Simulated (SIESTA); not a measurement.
Crystal: Fe2O3 (Hematite).

```
Fe O
1.0
     2.51900    1.45435    4.59067
    -2.51900    1.45435    4.59067
     0.00000   -2.90869    4.59067
Fe O
4 6
Cartesian
  0.0000 0.0000 4.8932
  0.0000 0.0000 1.9928
  0.0000 0.0000 8.8788
  0.0000 0.0000 11.7792
  0.7706 -1.5740 8.0337
  -1.7484 0.1197 8.0337
  0.9779 1.4543 8.0337
  -0.7706 1.5740 5.7383
  1.7484 -0.1197 5.7383
  -0.9779 -1.4543 5.7383
```

Program: SIESTA 5.4.2. Alike in all runs: task band structure; spin collinear, ferromagnetic start; cell as given; k mesh 5 × 5 × 5; smearing fermi-dirac 0.05 eV; grid cutoff 800 Ry; energy shift 0.002 Ry.

Question: Order these runs on this cell by their pressure, lowest first.
A. level PBE; potentials or basis PseudoDojo 0.4 standard (PBE files), TZDP (energy shift 0.002 Ry)
B. level vdW-DF-cx; potentials or basis PseudoDojo 0.4 standard (PBE files), DZP (energy shift 0.002 Ry)
C. level RPBE; potentials or basis PseudoDojo 0.4 standard (PBE files), DZP (energy shift 0.002 Ry)

Answer: B (-11.4 GPa), A (1.3 GPa), C (7.7 GPa).

Caveats: semicore shells carry a single zeta, which can move pressures by several GPa and volumes by a few percent; the basis of atomic orbitals isn't converged, which shifts pressures, moduli and gaps; only a ferromagnetic start was run, and an antiferromagnetic order may lie lower in energy; the potentials were made for another functional, which shifts forces and pressure (some runs).

Wall time of the runs with 10 atoms in the input: RPBE band structure, 6.6 min on one thread of Arm Neoverse V1; vdW-DF-cx band structure, 8.4 min on one thread of Arm Neoverse V1; PBE band structure, 13 min on one thread of Arm Neoverse V2. Launch command of the longest: `siesta < Fe2O3.fdf > Fe2O3.out 2>&1`. Each time covers all that its run computed. The hosts were shared, so the times are rough.
